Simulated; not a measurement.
LuN:

```
Lu N
1.0
     0.00000    2.38300    2.38300
     2.38300    0.00000    2.38300
     2.38300    2.38300    0.00000
Lu N
1 1
Cartesian
  0.0000 0.0000 0.0000
  2.3830 2.3830 2.3830
```

```yaml
Program: an electronic-structure code
Task: relaxation of cell and atoms
Functional: revPBE
Dispersion: D3(BJ)
Potentials_or_basis: built-in PAW
Cutoff: "420 eV (not typed: the program's choice for these potentials)"
k_mesh: 10 × 10 × 10
Occupations: fermi-dirac, width 0.05 eV
Spin: no spin polarisation
```

At the start: volume 13.53 Å³/atom.

How do energy, volume and symmetry change on relaxing?

It ends after 7 steps and the volume is 13.12 Å³/atom (-3.0 %); space group Fm-3m (No. 225, to 0.05 Å).

The path:
| step | energy change (eV) | largest force (eV/Å) | volume (Å³) |
| --- | --- | --- | --- |
| 1 | 0.0000 | 0.0000 | 27.06 |
| 2 | -0.0104 | 0.0000 | 25.75 |
| 3 | -0.0149 | 0.0000 | 26.28 |
| 4 | -0.0149 | 0.0000 | 26.26 |
| 5 | -0.0134 | 0.0000 | 26.26 |
| 6 | -0.0135 | 0.0000 | 26.25 |
| 7 | -0.0134 | 0.0000 | 26.25 |

Final structure:
```
CELL_PARAMETERS angstrom
0.00000 2.35878 2.35878
2.35878 0.00000 2.35878
2.35878 2.35878 0.00000
ATOMIC_POSITIONS crystal
Lu 0.00000 0.00000 0.00000
N 0.50000 0.50000 0.50000
```

Caveat: the plane-wave basis is chosen anew once the cell has moved, so the energies of steps on either side of that aren't comparable; the pressure holds a Pulay correction of +0.4 GPa for the finite cutoff; pairwise dispersion overbinds metals, which lowers pressure and volume; the PAW data sets come from PBE, with cores solved anew for the run's functional, which leaves a small shift of forces and pressure.

The revPBE+D3(BJ) cell relaxation behind this (2 atoms in its input) took 9.5 s (wall time) on 2 threads of Arm Neoverse V1, with a peak memory of 0.32 GiB. Command: `dft run input.yaml --threads 2 --pin off --max-ram 5632MiB --backend cpu --events-out ev --progress --plain --runs-dir out`. The host was shared with other jobs. The program was a development build.
